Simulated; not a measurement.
Input file:

```yaml
crystal:
  lattice:
    - [3.88904, 0.0, 0.0]
    - [0.0, 3.88904, 0.0]
    - [0.0, 0.0, 4.109096]
  atoms:
    - { symbol: Ta, position: [0.0, 0.0, 0.0] }
    - { symbol: O, position: [0.0, 0.5, 0.0365043796] }
    - { symbol: O, position: [0.5, 0.0, 0.0] }
    - { symbol: F, position: [0.0, 0.0, 0.5] }
basis:
  ecutwfc: 420
kpoints:
  mp_grid: { grid: [8, 8, 8] }
hamiltonian:
  xc: pbe
scf:
  occupations: { method: gaussian, width: 0.02 }
output:
  forces: true
  stress: true
  eigenvalues: true
```

It can be run as
```bash
dft run input.yaml --threads 1 --pin off --backend cpu --events-out ev --progress --plain --runs-dir out  # memory cap (--max-ram) not shown
```

Theory: DFT PBE, scalar-relativistic, plane waves, PAW.

Part of what the program printed, abridged:

```
Pseudopotentials: kind: paw
Pseudopotential: Ta, paw, valence charge 13, recommended cutoff 420 eV (normal)
Pseudopotential: O, paw, valence charge 6, recommended cutoff 420 eV (normal)
Pseudopotential: F, paw, valence charge 7, recommended cutoff 420 eV (normal)
Functional definition: PBE
Crystal: 4 atoms, lattice volume = 62.149 Å³
Basis set: ecut = 420 eV, 1229 PW (Γ), exchange–correlation on 54×54×60 points (8 copies of the dense FFT grid, shifted against one another)
Bands: 20, of which v1, the nominal top of the filled ones, is band 16 counted from 1 (15 counted from 0)
Symmetry: 4 space group operations
Space group: Pmm2 (ITA 25), of the structure as read, at distance tolerance 4.0e-5 Å
k-points: 125 of 512 (time reversal used)
Initial density: superposition of atomic densities (neutral atoms: chi_scale 0, normalization atom), corrected by the library's trained network
Initial wavefunctions: pseudopotential atomic-orbital guess
Functional: x = pbe(κ = 0.804, μ = 0.21951497), c = pbe(β = 0.06672455)
SCF iter   1: F=—  HF=-11879.335481 eV  |F-HF|=—  |Δ(HF+E_count)|=         —  Δρ=3.66e-3  dr2=7.38e-3  ethr=1.77e-3  ⟨swp⟩=6.0  Hψ=12342  notcnv=0
SCF iter   2: F=—  HF=-11879.334094 eV  |F-HF|=—  |Δ(HF+E_count)|=   1.39e-3  Δρ=1.67e-3  dr2=9.99e-4  ethr=2.31e-5  ⟨swp⟩=2.1  Hψ=5277  notcnv=0
SCF iter   3: F=—  HF=-11879.333779 eV  |F-HF|=—  |Δ(HF+E_count)|=   3.15e-4  Δρ=7.27e-4  dr2=2.97e-4  ethr=3.12e-6  ⟨swp⟩=2.2  Hψ=3829  notcnv=0
SCF iter   4: F=—  HF=-11879.333615 eV  |F-HF|=—  |Δ(HF+E_count)|=   1.64e-4  Δρ=2.54e-4  dr2=4.03e-5  ethr=9.27e-7  ⟨swp⟩=2.2  Hψ=4559  notcnv=0
SCF iter   5: F=—  HF=-11879.332743 eV  |F-HF|=—  |Δ(HF+E_count)|=   8.73e-4  Δρ=1.05e-4  dr2=7.60e-6  ethr=1.26e-7  ⟨swp⟩=2.0  Hψ=4000  notcnv=0
SCF iter   6: F=—  HF=-11879.332741 eV  |F-HF|=—  |Δ(HF+E_count)|=   1.77e-6  Δρ=2.65e-5  dr2=7.58e-7  ethr=2.38e-8  ⟨swp⟩=2.4  Hψ=3440  notcnv=0
SCF iter   7: F=—  HF=-11879.332741 eV  |F-HF|=—  |Δ(HF+E_count)|=   6.31e-8  Δρ=2.09e-5  dr2=2.34e-7  ethr=2.37e-9  ⟨swp⟩=2.0  Hψ=3747  notcnv=0
SCF iter   8: F=-11879.332741 eV  HF=-11879.332741 eV  |F-HF|=2.76e-9  |Δ(HF+E_count)|=   3.96e-8  Δρ=5.39e-6  dr2=1.40e-8  ethr=3.13e-10  ⟨swp⟩=5.2  Hψ=9299  notcnv=0
SCF 1 converged in 8 iterations: F = -11879.332741 eV  dr2 = 1.40e-8
SCF converged after 8 iterations
Free energy (F): -11879.332741 eV
Harris-Foulkes:  -11879.332741 eV  (|F-HF|=2.76e-9)
Internal energy: -11879.332741 eV  (E = F + TS)
E sigma→0 (E₀):  -11879.332741 eV
Fermi energy:    5.972528 eV
--- Per-component energies (eV) ---
  E_band       = -368.710810
  E_kinetic    = 915.860534
  E_local      = -2836.103652  (includes V_loc(G=0)·N_el)
  E_nonlocal   = 183.107847
  E_hartree    = 1054.748964
  E_xc         = -442.982327
  E_vxc        = -490.659764  (∫ρ·V_xc dr)
  E_paw        = -8913.323796  (= ΣΔE_a)
  E_vpaw       = -250.420795  (= ΣTr[D̂ρ^β])
  E_aug_tail   = 0.007042  (compensation charges beyond the density's cutoff)
  E_ewald      = -1840.647352
  E_smearing   =  0.000000  (= −TS)
--- Forces (eV/Å), atoms counted from 1 ---
  atom   1  Ta     0.00000000     0.00000000    -0.06616923
  atom   2  O      0.00000000     0.00000000    -0.19813239
  atom   3  O      0.00000000     0.00000000    -0.24283423
  atom   4  F      0.00000000     0.00000000     0.50709631
--- Stress (GPa, compression-positive) ---
       -1.076483       0.000000       0.000000
        0.000000      -3.110008       0.000000
        0.000000       0.000000      -0.098175
  P = ⅓ Tr σ = -1.4282 GPa (-14.282 kbar)
--- Band table (eV; the first three rows and the last of 125) ---
  k-point 0: bands = ["-63.3934", "-30.1210", "-29.7664", "-29.7634", "-19.2618", "-12.6162", "-12.1449", "-0.9993", "0.0694", "0.0752", "2.8331", "2.9662", "3.1491", "3.8197", "4.1026", "4.2355", "6.7877", "7.0963", "7.1213", "8.9228"]
  k-point 1: bands = ["-63.3934", "-30.1403", "-29.7661", "-29.7631", "-19.1719", "-12.6150", "-12.1433", "-1.3708", "0.0003", "0.0110", "2.8273", "2.9473", "3.0317", "3.7955", "4.1169", "4.2387", "6.9666", "7.1274", "7.2554", "9.4608"]
  k-point 2: bands = ["-63.3932", "-30.1861", "-29.7653", "-29.7623", "-18.9497", "-12.6125", "-12.1395", "-2.1906", "-0.1577", "-0.1373", "2.8091", "2.8170", "2.9108", "3.7328", "4.1457", "4.2458", "7.1421", "7.3927", "7.6419", "10.6846"]
  k-point 124: bands = ["-63.3919", "-30.2397", "-29.8678", "-29.8631", "-18.6064", "-10.9417", "-10.9329", "-3.1914", "-1.0291", "-0.9813", "-0.9512", "-0.8265", "0.4098", "2.9793", "3.0621", "5.1674", "10.3310", "10.5041", "11.6011", "13.7331"]
```

The calculation finished and met its thresholds.

Spin–orbit coupling is left out, which can shift energies with elements as heavy as these.

Run time: the PBE single point behind this (4 atoms in its input) needed 7.1 s on one thread (processor not recorded). The program was a development build.
